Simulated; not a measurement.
YTe:

```
CELL_PARAMETERS angstrom
0.00000 3.04000 3.04000
3.04000 0.00000 3.04000
3.04000 3.04000 0.00000
ATOMIC_POSITIONS crystal
Te 0.00000 0.00000 0.00000
Y 0.50000 0.50000 0.50000
```

| Quantity | Value |
| --- | --- |
| Program | unnamed code |
| Task | relaxation of cell and atoms |
| Functional | r2SCAN |
| Potentials or basis | built-in PAW |
| Cutoff | 500 eV (not typed: the program's choice for these potentials) |
| k mesh | 8 × 8 × 8 |
| Occupations | fermi-dirac, width 0.05 eV |
| Spin | no spin polarisation |

At the start: volume 28.09 Å³/atom.

Problem. How do energy, volume and symmetry change on relaxing?

Solution. It ends after 5 steps and the volume is 29.31 Å³/atom (+4.3 %); space group Fm-3m (No. 225, to 0.05 Å).

The path:
| step | energy change (eV) | largest force (eV/Å) | volume (Å³) |
| --- | --- | --- | --- |
| 1 | 0.0000 | 0.0000 | 56.19 |
| 2 | -0.0006 | 0.0000 | 61.17 |
| 3 | -0.0219 | 0.0000 | 58.81 |
| 4 | -0.0221 | 0.0000 | 58.62 |
| 5 | -0.0225 | 0.0000 | 58.62 |

Final structure:
```xyz
2
Lattice="0.0000 3.0832 3.0832 3.0832 0.0000 3.0832 3.0832 3.0832 0.0000" Properties=species:S:1:pos:R:3 pbc="T T T"
Te    0.0000    0.0000    0.0000
Y     3.0832    3.0832    3.0832
```

Caveat: the plane-wave basis is chosen anew once the cell has moved, so the energies of steps on either side of that aren't comparable; the PAW data sets come from PBE, with cores solved anew for the run's functional, which leaves a small shift of forces and pressure.

The r2SCAN cell relaxation behind this (2 atoms in its input) took 21 s of wall time on 2 threads of Arm Neoverse V1, with a peak memory of 0.5 GiB. Launch command: `dft run input.yaml --threads 2 --pin off --max-ram 5632MiB --backend cpu --events-out ev --progress --plain --runs-dir out`. The host was shared, and the program was a development build.
